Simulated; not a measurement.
Level of theory: DFT PBE, scalar-relativistic, plane waves, PAW, and for the lanthanide a 4f-in-core norm-conserving potential. Cutoff 690 eV, Γ-centred meshes of about 0.25 Å⁻¹ or finer for metals and 0.3 Å⁻¹ for insulators (2π included), Gaussian smearing. No spin polarisation.

All energies are static (0 K, no zero-point motion).

Two relaxed structures of HoPt2:

A.

Space group Immm (No. 71). a = 3.141 Å, b = 3.946 Å, c = 9.110 Å, α = 90.00°, β = 90.00°, γ = 90.00°
```tsv
atom	site	symmetry	x	y	z
Ho	2a	mmm	0.0000	0.0000	0.0000
Pt	4i	mm2	0.0000	0.0000	0.6679
```

B.

Space group Fd-3m:1 (No. 227). a = 7.665 Å, b = 7.665 Å, c = 7.665 Å, α = 90.00°, β = 90.00°, γ = 90.00°
```csv
atom,site,symmetry,x,y,z
Ho,8b,-43m,0.0000,0.0000,0.5000
Pt,16c,.-3m,0.1250,0.1250,0.1250
```

Question: Which would you expect to be lower, and how large is the difference?

Answer: B is lower, by 212 meV/atom. A has space group Immm (No. 71), 18.8 Å³/atom and no gap on its mesh; B has the cubic Laves (C15) type, space group Fd-3m (No. 227), 18.8 Å³/atom and no gap. Counting all near atoms (those within 1.25 times the shortest distance at each site; a plus sign parts nearer from farther groups), A has Ho 12, Pt 12 and B has Ho 16, Pt 6+6. Both come from trial cells of a structure search. B has the structure into which a cell as deposited in COD relaxes.

These runs have no spin–orbit coupling, which can matter for Pt. B has imaginary phonons (to 43i cm⁻¹ on its k mesh, which matters in a metal), so it may be a saddle point. Other cells relaxed within their symmetry can be saddle points.

The lanthanide is trivalent by construction, without f bands, f moments or other valences.

Wall-clock times, where recorded: PBE cell relaxation (4 runs, 3 to 6 atoms), 37 s to 4.6 min each on one thread; PBE phonon run, 13 min on 3 threads. They ran on Arm Neoverse V2. Launch command of the longest: `dft run input.yaml --threads 3 --pin off --max-ram 8448MiB --backend cpu --events-out ev --progress --plain --runs-dir out`. This isn't a like-for-like benchmark. The hosts were shared with other jobs. The program was a development build.
